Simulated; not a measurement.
**A vibration from a frozen displacement in CsCl**

All numbers below come from an electronic-structure code, DFT r2SCAN, scalar-relativistic, plane waves, PAW. Cutoff 500 eV, Γ-centred 4×4×4 k-points, Gaussian smearing of 0.05 eV. Spin–orbit coupling is left out, which matters for the heavy elements here. No spin polarisation. Energies are free energies at this smearing, counted from the undisturbed cell; pressure is positive in compression.

The undisturbed cell (relaxed at this level; this rock-salt form isn't the usual structure):

```yaml
crystal:
  lattice:
    - [7.01388, 0.00000, 0.00000]
    - [0.00000, -7.01388, 0.00000]
    - [0.00000, 0.00000, -7.01388]
  atoms:
    - { symbol: Cs, position: [0.00000, 0.00000, 0.00000] }
    - { symbol: Cs, position: [0.50000, 0.50000, 0.00000] }
    - { symbol: Cs, position: [0.50000, 0.00000, 0.50000] }
    - { symbol: Cs, position: [0.00000, 0.50000, 0.50000] }
    - { symbol: Cl, position: [0.50000, 0.00000, 0.00000] }
    - { symbol: Cl, position: [0.00000, 0.50000, 0.00000] }
    - { symbol: Cl, position: [0.00000, 0.00000, 0.50000] }
    - { symbol: Cl, position: [0.50000, 0.50000, 0.50000] }
```

Atom 5 (Cl) is moved by x along the Cartesian unit vector (1.000, 0.000, 0.000); the cell and all other atoms stay fixed. The cell's volume is 345.04 Å³; the moved atoms weigh 35.450 u together and the others 637.972 u. Some rows repeat others by symmetry and weren't run.

```csv
x (Å),ΔE (meV/cell),total force on the moved atoms along the move (eV/Å),pressure (GPa)
-0.2000,24.03,0.2521,-0.0047
-0.1667,16.45,0.2041,-0.0169
-0.1333,10.39,0.1593,-0.0267
-0.1000,5.79,0.1172,-0.0343
-0.0667,2.56,0.0771,-0.0396
-0.0333,0.64,0.0382,-0.0428
0.0000,0.00,0.0000,-0.0438
0.0333,0.64,-0.0382,-0.0428
0.0667,2.56,-0.0771,-0.0396
0.1000,5.79,-0.1172,-0.0343
0.1333,10.39,-0.1593,-0.0267
0.1667,16.45,-0.2041,-0.0169
0.2000,24.03,-0.2521,-0.0047
```

What frequency belongs to this motion?

The force constant is k = −dF/dx = 1.147 eV/Å², from the parabola through x = -0.0333, 0 and 0.0333. In every cell the moved atoms swing against the rest, so the mass is μ = m₁m₂/(m₁ + m₂) = 33.584 u, and ν̃ = 521.5 cm⁻¹ × √(|k|/μ) = 96 cm⁻¹. The pattern needn't be a normal mode: ν̃² is then a weighted mean of the squared nonzero frequencies at the zone centre of this cell, taken without macroscopic field, so it lies between the lowest and the highest of them.

How far does the harmonic law reach?

At x = -0.200 Å, kx²/2 = 22.94 meV against the computed 24.03 meV (+4.8 %): the well is still close to harmonic there.

The pressure changes with x². What does that say about the frequency under compression?

With E = k(V)x²/2, k ∝ V^(−2γ) and x scaling with the cell as V^(1/3), P − P0 = −∂E/∂V = (2γ − 2/3) ΔE/V. At x = 0.0667 Å, V(P − P0) = 345.04 × 0.00423 / 160.2 eV = 9.12 meV and ΔE = 2.56 meV, so γ = 1/3 + V(P − P0)/(2ΔE) = 2.12. This is the Grüneisen parameter of the motion under uniform scaling of the cell: shrinking the cell evenly by 1 % in volume raises the frequency by about 2.12 %.

Cost: 7 of the runs behind this (r2SCAN single point; inputs of 8 atoms) took 26 to 50 s of wall time each (median 50 s), on one thread (processor not recorded). The program was a development build.
